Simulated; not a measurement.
ZrH:

```xyz
4
Lattice="3.2428 0.0000 0.0000 0.0000 3.2428 0.0000 0.0000 0.0000 4.9480" Properties=species:S:1:pos:R:3 pbc="T T T"
Zr    1.6214    0.0000    2.4740
Zr    0.0000    1.6214    0.0000
H     0.0000    0.0000    1.2370
H     0.0000    0.0000    3.7110
```

| Item | Value |
| --- | --- |
| Program | unnamed code |
| Task | relaxation of cell and atoms |
| Functional | PBE |
| Dispersion | D3(BJ)-ATM |
| Potentials or basis | built-in PAW |
| Cutoff | 420 eV (not typed: the program's choice for these potentials) |
| k mesh | 8 × 8 × 6 |
| Occupations | fermi-dirac, width 0.05 eV |
| Spin | no spin polarisation |

At the start: volume 13.01 Å³/atom.

**Question.** How do energy, volume and symmetry change on relaxing?

**Answer.** It ends after 4 steps and the volume is 12.72 Å³/atom (-2.2 %); space group P4_2/mmc (No. 131, to 0.05 Å).

The path:
```csv
step,energy change (eV),largest force (eV/Å),volume (Å³)
1,0.0000,0.0000,52.03
2,-0.0139,0.0000,50.99
3,-0.0140,0.0000,50.89
4,-0.0134,0.0000,50.89
```

Final structure:
```
Zr H
1.0
     3.19011    0.00000    0.00000
     0.00000    3.19011    0.00000
     0.00000    0.00000    5.00036
Zr H
2 2
Direct
  0.50000 0.00000 0.50000
  0.00000 0.50000 0.00000
  0.00000 0.00000 0.25000
  0.00000 0.00000 0.75000
```

Caveat: the plane-wave basis is chosen anew once the cell has moved, so the energies of steps on either side of that aren't comparable; pairwise dispersion overbinds metals, which lowers pressure and volume.

Cost: the run behind this (4 atoms in its input) took 9.3 s of wall time on 2 threads of Arm Neoverse V1, with a peak memory of 0.35 GiB. Command: `dft run input.yaml --threads 2 --pin off --max-ram 5632MiB --backend cpu --events-out ev --progress --plain --runs-dir out`. The host was shared, so the time is rough. The program was a development build.
